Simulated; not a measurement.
Crystal: SiRu.

```xyz
2
Lattice="2.9161 0.0000 0.0000 0.0000 2.9161 0.0000 0.0000 0.0000 2.9161" Properties=species:S:1:pos:R:3 pbc="T T T"
Ru    0.0000    0.0000    0.0000
Si    1.4581    1.4581    1.4581
```

The cell comes from a database or a generator and needn't be the stable form of this composition.

Base run:

| Quantity | Value |
| --- | --- |
| Program | unnamed code |
| Functional | LDA |
| Potentials or basis | all-electron LAPW, scalar-relativistic |
| Cutoff | 250 eV (chosen from the basis error) |
| Basis error allowed | 0.001 eV/atom |
| k mesh | 9 × 9 × 9 |
| Occupations | fermi-dirac, width 0.05 eV |
| Spin | no spin polarisation |

Its results: pressure -6.1 GPa.

The run is repeated on the same cell with these changes: functional from LDA to PBE. What comes out?

Pressure 5.7 GPa.

PBE binds less tightly than LDA, so the same cell stands under more pressure.

Time and hardware: of two timed runs behind this (inputs of 2 atoms), the shorter needed 21 s of wall time and the longer 23 s, on one thread of Intel Xeon at 2.5 GHz (Skylake/Cascade Lake). The hosts were shared, and the program was a development build.
